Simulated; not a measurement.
Theory: DFT PBE, scalar-relativistic, plane waves, PAW. Settings: cutoff 420 eV, Γ-centred meshes no coarser than 0.19 Å⁻¹ for metals and 0.3 Å⁻¹ for insulators (2π included), Gaussian smearing.

Temperature and zero-point effects are left out. Larger cells and other orderings weren't all tried, so the list isn't exhaustive. For metals, differences of a few meV/atom aren't resolved. Spin–orbit coupling is left out. No run is spin-polarised.

5 distinct structures were compared, and only named types are asked about.

Problem. Which is lower for PIr2, the fluorite or the rutile structure, and by how much?

Solution. The fluorite structure, by 577 meV/atom. It takes 14.5 Å³/atom against 16.3.

Timing: 9 of the runs behind this (PBE cell relaxation) took 5.2 s to 6.3 min of wall time each (median 46 s), on 1 to 2 threads of various Arm Neoverse and Intel Xeon processors (where recorded). Some shared hosts; development build.
